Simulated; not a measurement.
## NiHg$_{4}$ (Im-3m) under several functionals

Plane-wave DFT with scalar-relativistic PAW potentials. The same structure was relaxed (cell and atoms, symmetry kept) in separate runs at each level. Whether it is the stable form of this composition wasn't checked. No spin polarisation.

How do the levels LDA, PBE, PBE+D3(BJ) compare?

```csv
level,cutoff (eV),k mesh,V (Å³/atom),a (Å),B0 (GPa)
LDA,420,8×8×8,20.896,5.934,–
PBE+D3(BJ),420,8×8×8,22.373,6.071,–
PBE,420,8×8×8,23.487,6.170,54
```

The usual order of volumes, LDA < PBE, holds here (20.896, 23.487 Å³/atom). As a rule LDA overbinds; PBE's gradient term for exchange weakens bonds. Adding D3 to PBE changes the volume by -4.7 %; the term is attractive, so it pulls cells in. In metals the pairwise form ignores screening by the conduction electrons and often pulls in too far.

Spin–orbit coupling is left out, which can shift energies with elements as heavy as these.

Timing: 10 of the runs behind this (inputs of 5 atoms) needed 7.8 to 58 s of wall time each (median 9 s), on one thread of Arm Neoverse V2 (where recorded). Some hosts were shared with other jobs. The program was a development build.
